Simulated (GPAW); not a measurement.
GaSb:

```
Sb Ga
1.0
     0.00000    3.05900    3.05900
     3.05900    0.00000    3.05900
     3.05900    3.05900    0.00000
Sb Ga
1 1
Direct
  0.75000 0.75000 0.75000
  0.00000 0.00000 0.00000
```

```yaml
Program: GPAW 26.7.0
Task: relaxation of cell and atoms
Functional: RPBE
Potentials_or_basis: the program's PAW data sets (release 1.2.1) made for this functional
Cutoff: 600 eV
Basis: pw
k_mesh: 8 × 8 × 8
Occupations: fermi-dirac, width 0.05 eV
Spin: no spin polarisation
```

At the start: pressure 4.0 GPa; volume 28.62 Å³/atom.

**Question.** How do energy, volume and symmetry change on relaxing?

**Answer.** Over 4 steps the energy falls by 27.6 meV/atom and the volume is 31.00 Å³/atom (+8.3 %); space group F-43m (No. 216, to 0.05 Å).

The path:
```
step  energy change (eV)  largest force (eV/Å)  pressure (GPa)  volume (Å³)
   1              0.0000                0.0000            3.96        57.25
   2             -0.0192                0.0000            3.10        58.12
   3             -0.0549                0.0000            0.24        61.66
   4             -0.0552                0.0000            0.02        61.99
```

Final structure:
```
CELL_PARAMETERS angstrom
0.00000 3.14125 3.14125
3.14125 0.00000 3.14125
3.14125 3.14125 0.00000
ATOMIC_POSITIONS crystal
Sb 0.75000 0.75000 0.75000
Ga 0.00000 0.00000 0.00000
```

Caveat: the real-space grid changes only in steps as the cell moves.

The RPBE cell relaxation behind this (2 atoms in its input) took 57 s (wall time) on one thread of Arm Neoverse V2. The host was shared with other jobs.
